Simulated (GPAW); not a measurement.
ZrTi in GPAW: convergence with smearing width (eV)

The system is ZrTi.

```
Zr Ti
1.0
     3.11193    0.00000    0.00000
     0.00000    3.11193    0.00000
     0.00000    0.00000    4.19777
Zr Ti
1 1
Direct
  0.50000 0.50000 0.50000
  0.00000 0.00000 0.00000
```

The cell comes from a database or a generator and needn't be the stable form of this composition.

- Program: GPAW 26.7.0
- Task: convergence study
- Functional: PBE
- Potentials or basis: GPAW PAW data sets (gpaw-data 1.2.1)
- Cutoff: 600 eV
- Basis: pw
- k mesh: 7 × 7 × 5
- Occupations: gaussian, width 0.5 eV
- Spin: no spin polarisation

These are the settings of the first run; the series varies smearing width (eV), with any setting tied to it.

Hardware: 1 thread of Arm Neoverse V1 (shared host).

```
smearing width (eV)  energy less the tightest run, at zero smearing (meV/atom)  pressure (GPa)  SCF cycles  CPU time (s)  peak memory (GiB)
                0.5                                                      -3.48            0.45          11            20               0.16
                0.3                                                      -1.26           -0.20          11            20               0.16
                0.2                                                      -0.89           -0.42          11            20               0.16
               0.15                                                      -0.66           -0.48          11            20               0.16
                0.1                                                      -0.29           -0.49          11            20               0.16
               0.05                                                      -0.18           -0.46          11            20               0.16
              0.025                                                      -0.11           -0.47          11            20               0.16
               0.01                                                       0.00           -0.53          11            20               0.16
```

Against the tightest run, the energy stays within 1 meV/atom from 0.2 on; the pressure stays within 0.1 GPa from 0.15 on. Narrower smearing needs a denser k mesh, so at a fixed mesh the narrowest width isn't the most accurate. The tightest run that finished is the yardstick and may itself not be fully converged.
